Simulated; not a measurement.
These are results of DFT PBE, scalar-relativistic, plane waves, PAW, not measurements. Settings: cutoff 420 eV, Γ-centred meshes spaced at most about 0.3 Å⁻¹, and about 0.25 Å⁻¹ or finer for metals (2π included), Gaussian smearing. Spin is collinear in cells that carry moments; the others ran without spin or lost their moments.

These are static total energies at zero pressure.

Compare these two cells of MoF6, each relaxed at this level.

1. (parallel moments up to 1.0 μB) Space group Cmmm (No. 65), orthorhombic, a = 4.359 Å, b = 6.347 Å, c = 8.582 Å. Mo is surrounded by 2 F at 1.87 Å and 2 F at 2.01 Å; around F on a site of symmetry mm2 lies 1 Mo at 1.87 Å; around F on a site of symmetry m2m lies 1 F at 1.42 Å; around F on a second site of symmetry m2m lies 1 Mo at 2.01 Å.

2. (no moments) Space group Im-3m (No. 229), cubic, a = 6.795 Å. Mo is surrounded by 6 F at 1.84 Å; F is surrounded by 1 Mo at 1.84 Å.

Task: Which is lower in energy, and by how much?

Result: Cell 2 is lower, by 1.03 eV/atom. Cell 1 has space group Cmmm (No. 65), 17.0 Å³/atom and no gap on its mesh; cell 2 has space group Im-3m (No. 229), 22.4 Å³/atom and a gap of 4.26 eV. Counting F atoms around Mo (those within 1.25 times the shortest such distance or 1.15 times the sum of covalent radii), cell 1 has Mo 4 and cell 2 has Mo 6. Cell 1 holds F–F pairs (shortest 1.42 Å); in cell 2 the shortest F–F distance is 2.61 Å. Their magnetic states differ too. Origin: cell 1, invented; cell 2, reached from a Materials Project cell. The lowest form computed isn't among them: it has space group Pnma (No. 62), 19.1 Å³/atom, is reached from a Materials Project cell and lies 5 meV/atom below the best shown.

Weakly bound directions are ill-defined at this level, which has no dispersion term (Cmmm, Im-3m), and this can change margins and order among such cells. Kohn–Sham gaps at this level usually fall short of measured ones. Another magnetic order may lie lower. Cells relaxed within their symmetry can be saddle points. Some types were kept out of the candidates beforehand, so the set may lack a known form.

The large preference for cell 2 is chemical rather than a matter of packing. Its MoF6 octahedra use all the fluorine in strong, polar Mo–F bonds, leaving Mo formally hexavalent with an empty 4d shell. The wide gap then fits a separation between filled, mainly F 2p levels and empty Mo 4d levels that are antibonding to fluorine.

Cell 1 has the same composition but is closer to MoF4 plus F2: the 1.42 Å pairs are essentially fluorine molecules, and Mo is formally tetravalent with two d electrons left over, which probably carry the moments and close the gap. It therefore keeps the weak F–F bond and forgoes two Mo–F bonds per metal atom, a cost its denser packing cannot repay.

The Pnma form matches the known low-temperature crystal, but its 5 meV/atom advantage is too small to establish the order. The known cubic phase is orientationally disordered, so a static, ordered cell says little about its stability on warming.
